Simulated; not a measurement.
WC:

```
CELL_PARAMETERS angstrom
0.00000 2.19268 2.19268
2.19268 0.00000 2.19268
2.19268 2.19268 0.00000
ATOMIC_POSITIONS crystal
W 0.00000 0.00000 0.00000
C 0.50000 0.50000 0.50000
```

Measurements of this composition are mostly on another form, of space group No. 187.

Program: an electronic-structure code. Alike in all runs: task band structure; potentials or basis all-electron LAPW, scalar-relativistic; no spin polarisation; cell as given; smearing fermi-dirac 0.05 eV; basis error allowed 0.001 eV/atom.

Task: Order these runs on this cell by their pressure, lowest first.
A. level LDA; k mesh 10 × 10 × 10; cutoff (eV) 337
B. level PBEsol; k mesh 8 × 8 × 8; cutoff (eV) 336
C. level r2SCAN; k mesh 10 × 10 × 10; cutoff (eV) 336

Result: A (-16.1 GPa), B (-9.7 GPa), C (-5.3 GPa).

Caveats: the k mesh is thin for a metal, which can move the energy by tens of meV per atom (some runs).

Not every run made on this cell is shown here.

Wall time of the runs with 2 atoms in the input: LDA band structure, 13 s; PBEsol band structure, 15 s; r2SCAN band structure, 18 s. They ran on one thread of AMD EPYC 7R43 (Zen 3). Each time covers all that its run computed. The hosts were shared, so the times are rough. The program was a development build.
